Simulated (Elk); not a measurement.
## Magneto-optics of Eu (Cmcm)

```
Eu
1.0
     1.99707   -3.47971    0.00000
     1.99707    3.47971    0.00000
     0.00000    0.00000    6.34073
Eu
2
Direct
  0.83687 0.16313 0.75000
  0.16313 0.83687 0.25000
```

The source of the geometry is a structure from the Materials Project; atoms and cell stay fixed.

Functional, mesh and filling: PBE, 8×8×5 k mesh, Fermi–Dirac smearing of 0.08 eV. Elk is version 11.2.3 with local patches, all-electron APW+lo. Site moments are integrated in spheres about the atoms. Seed fields start moments on Eu1↑, Eu2↑.

Spin–orbit coupling is on, with moments along z. The ground state is converged again, to looser thresholds, on a 13×13×7 mesh, where the moments are read and the optical conductivity of independent particles is summed with a Lorentzian width of 0.4 eV and a Drude term of the same width. θ + iε = −σxy/(σxx √(1 + 4πiσxx/ω)) for light along z, polarised along x, and the spin magnetisation along +z, which has the majority spins' angular momentum along −z.

```
ħω (eV)  rotation θ (°)  ellipticity ε (°)  Re σxx (10¹⁵ s⁻¹)  ω Im σxy (10³⁰ s⁻²)
   0.40          -0.358             +0.222               3.05               +0.072
   0.70          -0.553             +0.091               2.65               +0.138
   1.00          -0.571             -0.122               2.59               +0.182
   1.30          -0.450             -0.228               2.79               +0.207
   1.60          -0.384             -0.231               2.94               +0.226
   1.90          -0.367             -0.255               2.83               +0.231
   2.20          -0.322             -0.309               2.55               +0.190
   2.49          -0.257             -0.341               2.30               +0.131
   2.79          -0.166             -0.369               2.03               +0.059
   3.09          -0.067             -0.336               1.76               -0.001
   3.39          +0.030             -0.278               1.57               -0.034
   3.69          +0.058             -0.158               1.45               -0.030
   3.99          +0.086             -0.110               1.40               -0.032
   4.29          +0.119             +0.055               1.44               -0.041
   4.59          +0.014             +0.169               1.46               -0.006
   4.89          +0.020             +0.258               1.41               -0.007
   5.19          -0.076             +0.560               1.36               +0.025
   5.49          -0.564             +0.819               1.34               +0.182
   5.79          -1.188             +0.563               1.35               +0.403
   6.09          -1.443             +0.052               1.38               +0.539
   6.39          -1.503             -0.431               1.42               +0.618
   6.68          -1.308             -0.929               1.42               +0.566
   6.98          -0.942             -1.093               1.29               +0.311
```

Problem. What spin and orbital moments go with this spectrum?

Solution. Site moments (μB): Eu1 6.99, Eu2 6.99. Cell moment 15.21 μB. Orbital moments in the spheres (μB, signed like the spin moments): Eu1 -0.125, Eu2 -0.125.

Elk makes no search for lower states. An unnamed-code run of the same cell ends with similar spin moments, but no second code checked the orbital moments or the optical spectrum, which moves with the basis, the empty states and the mesh. Without U a semilocal functional puts the f levels too near the Fermi level, which can change moments and the order of magnetic states; site and cell moments are spin moments. With open f shells a run can end in a state that isn't the lowest. Elk adds the coupling by second variation, which makes splittings of heavy p states low. The magnetic state is the one that this cell and start allow. It needn't be the compound's measured order, which may need a larger cell or be absent.

Timing: the Elk run behind this (2 atoms in its input) took 6.3 min on 2 threads of Arm Neoverse V2. The command was `OMP_NUM_THREADS=2 elk`. The host was shared with other jobs, which can slow a run.
